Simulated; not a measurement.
Rough cost of magnetic runs on MnPd (P4/mmm), 2 threads of Arm Neoverse V1, on a shared host.

```
Mn Pd
1.0
     2.87700    0.00000    0.00000
     0.00000    2.87700    0.00000
     0.00000    0.00000    7.17000
Mn Pd
2 2
Direct
  0.00000 0.00000 0.00000
  0.00000 0.00000 0.50000
  0.50000 0.50000 0.25000
  0.50000 0.50000 0.75000
```

```csv
run,"functional, mesh",k points solved,bands,iterations,wall time (s),peak memory (GiB)
PAW: start Mn1↑ Mn2↓,"PBEsol, 9×9×4",45,45,11,6.4,0.45
LAPW: parallel moments,"PBEsol, 9×9×4",45,57,14,65,0.92
PAW: parallel moments,"PBEsol, 9×9×4",45,45,13,12,0.46
PAW: no spin polarisation,"PBEsol, 9×9×4",45,40,7,3.4,0.39
LAPW: start Mn1↑ Mn2↓,"PBEsol, 9×9×4",45,57,14,35,0.88
```

(1) Roughly how much dearer is an iteration by LAPW than by PAW among the runs with the first row's mesh and spin treatment (collinear)?

## Answers

(1) About 5 times (medians of wall time over iterations; times from a shared host are rough).
